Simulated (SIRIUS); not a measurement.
Runs of SIRIUS 7.12.0 on CaCl2. It takes space group P4_2/mnm (No. 136, tetragonal). Conventional cell: a = 6.405 Å, b = 6.405 Å, c = 4.184 Å, α = 90.00°, β = 90.00°, γ = 90.00°. Ca (site symmetry mmm) has 6 Cl at 2.75 Å as nearest neighbours. Cl (site symmetry m2m) has 3 Ca at 2.75 Å as nearest neighbours. The cell comes from a database or a generator and needn't be the stable form of this composition.

| task | level | gap on the mesh (eV) | largest force (eV/Å) |
| --- | --- | --- | --- |
| band structure | PBE | (a) | 0.01 |
| band structure | LDA | 5.05 | 0.08 |
| single point | PBEsol | 5.23 | 0.05 |
| band structure | PBEsol | 5.23 | 0.05 |

Alike in all rows: potentials or basis all-electron FP-LAPW, apw+lo standard; no spin polarisation; cell as given; k mesh 4 × 4 × 7; cutoff (eV) 158; smearing fermi-dirac 0.05 eV.

Task: Estimate the missing entries.

Result: (a) 5.34.

Caveats: an odd mesh through Γ misses points on the zone boundary, where band edges often lie (some runs).

Cost: 4 timed runs behind this (inputs of 6 atoms) took 6.1 to 11 min of wall time each, on one thread of Arm Neoverse V1 or Intel Xeon Platinum 8259CL (Skylake/Cascade Lake). Among them: PBEsol single point, 6.1 min; PBE band structure, 11 min. Each time covers all that its run computed. The hosts were shared with other jobs.
